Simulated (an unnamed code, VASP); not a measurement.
**Two plane-wave programs on H4C**

File INCAR:

```
ALGO = Fast ; EDIFF = 1E-6
ENCUT = 520 ; GGA = PE
ISIF = 2 ; ISMEAR = 0
LASPH = T ; LCHARG = F
LREAL = F ; LWAVE = F
NBANDS = 12 ; NELM = 100
PREC = Accurate ; SIGMA = 0.1
```

The input KPOINTS:

```
k-points
0
Gamma
  6 6 6
```

POSCAR

```
H4C
1.0
   -2.4789247500      2.4789247500      2.4789247500
    2.4789247500     -2.4789247500      2.4789247500
    2.4789247500      2.4789247500     -2.4789247500
H C
4 1
Direct
    0.0000000000      0.0000000000      0.7463128600
    0.7463128600      0.0000000000      0.0000000000
    0.0000000000      0.7463128600      0.0000000000
    0.2536871400      0.2536871400      0.2536871400
    0.0000000000      0.0000000000      0.0000000000
```

Input for the unnamed code:

```yaml
crystal:
  lattice:
    - [-2.47892475, 2.47892475, 2.47892475]
    - [2.47892475, -2.47892475, 2.47892475]
    - [2.47892475, 2.47892475, -2.47892475]
  atoms:
    - { symbol: H, position: [0.0, 0.0, 0.74631286] }
    - { symbol: H, position: [0.74631286, 0.0, 0.0] }
    - { symbol: H, position: [0.0, 0.74631286, 0.0] }
    - { symbol: H, position: [0.25368714, 0.25368714, 0.25368714] }
    - { symbol: C, position: [0.0, 0.0, 0.0] }
basis:
  ecutwfc: 420
kpoints:
  mp_grid: { grid: [6, 6, 6] }
hamiltonian:
  xc: pbe
scf:
  occupations: { method: gaussian, width: 0.1 }
  lower_state_search: "off"
output:
  forces: true
  stress: true
  eigenvalues: true
```

Alike in both runs: task single point; functional PBE; k mesh 6 × 6 × 6; occupations gaussian, width 0.1 eV; no spin polarisation.

|  | VASP | unnamed code |
| --- | --- | --- |
| version | VASP 6.6.1 | unnamed code |
| potentials or method | VASP PAW PBE potentials, release 64 (H, C) | scalar-relativistic, plane waves, PAW |
| plane-wave cutoff (eV) | 520 | 420 |
| valence electrons in the cell | 8 | 8 |

VASP gave:

```
gap on the k mesh at the Fermi level (eV) : 7.69
least direct gap on the mesh (eV)         : 7.69
pressure (GPa)                            : 0.8
rms of the force components (eV/Å)        : 0.120
```

Question: Estimate the unnamed code's values.

Answer: gap on the k mesh at the Fermi level (eV): 7.70; least direct gap on the mesh (eV): 7.70; pressure (GPa): 0.9; rms of the force components (eV/Å): 0.109.

Atom by atom the forces differ by 0.011 eV/Å (rms over components).

A k mesh can miss the band edges.

Time and hardware:

- unnamed code: 1.6 s of wall time on 1 thread of an Arm Neoverse N1, started by `dft run input.yaml --threads 1 --pin off --max-ram 2048MiB --backend cpu --events-out ev --progress --plain --runs-dir out`.

Each time is that of a single run on a host shared with other jobs, which can slow it. A time includes anything else that the run computed. The unnamed code was a development build.
